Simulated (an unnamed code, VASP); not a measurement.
# One calculation of Ca, two programs

Contents of INCAR:

```
SYSTEM = Ca
PREC = Accurate
ENCUT = 600
EDIFF = 1E-6
ISMEAR = 1
SIGMA = 0.05
LREAL = .FALSE.
LASPH = .TRUE.
NELM = 60
ALGO = Normal
ISIF = 3
LWAVE = .FALSE.
LCHARG = .FALSE.
GGA = PE
IVDW = 12
IBRION = 2
NSW = 60
EDIFFG = -0.05
```

KPOINTS

```
regular mesh
0
G
  11 11 11
  0 0 0
```

The input POSCAR:

```
Ca
1.0
    2.6150000000      0.0000000000      0.0000000000
    0.0000000000      2.6150000000      0.0000000000
    0.0000000000      0.0000000000      2.6150000000
Ca
1
Direct
    0.0000000000      0.0000000000      0.0000000000
```

Input for the unnamed code:

```yaml
crystal:
  lattice:
    - [2.615, 0.0, 0.0]
    - [0.0, 2.615, 0.0]
    - [0.0, 0.0, 2.615]
  atoms:
    - { symbol: Ca, position: [0.0, 0.0, 0.0] }
basis:
  ecutwfc: 470.0
kpoints:
  mp_grid:
    grid: [11, 11, 11]
    shift: [0.0, 0.0, 0.0]
hamiltonian:
  xc: pbe
  dispersion: d3bj
scf:
  occupations:
    method: cold
    width: 0.05
relax:
  f_tol: 0.05
  max_steps: 40
  cell: {}
```

This isn't the form of Ca at room conditions, which is fcc.

Alike in both runs: task relaxation of cell and atoms; functional PBE; dispersion D3(BJ); k mesh 11 × 11 × 11; no spin polarisation.

|  | VASP | unnamed code |
| --- | --- | --- |
| version | VASP 6.6.1 | unnamed code |
| potentials or method | VASP PAW PBE potentials, release 64 (Ca_sv) | plane waves, PAW |
| plane-wave cutoff (eV) | 600 | 470 |
| occupations | methfessel-paxton of order 1, width 0.05 eV | cold, width 0.05 eV |
| valence electrons in the cell | 10 | 10 |

VASP gave:

```
relaxed volume (Å³/atom)                                     : 40.17
relaxed cell length with the largest relative difference (Å) : 3.425
energy change over the relaxation (meV/atom)                 : -1432
```

**Question.** Estimate the unnamed code's values.

**Answer.** Relaxed volume (Å³/atom): 40.53; relaxed cell length with the largest relative difference (Å): 3.435; energy change over the relaxation (meV/atom): -1413.

Caveats: the volume moved by over 15 % (VASP); the volume moved by +125 % from the deposited cell, more than functionals usually miss; pairwise dispersion overbinds metals, which lowers pressure and volume. Zero-point motion and thermal expansion aren't in these numbers.
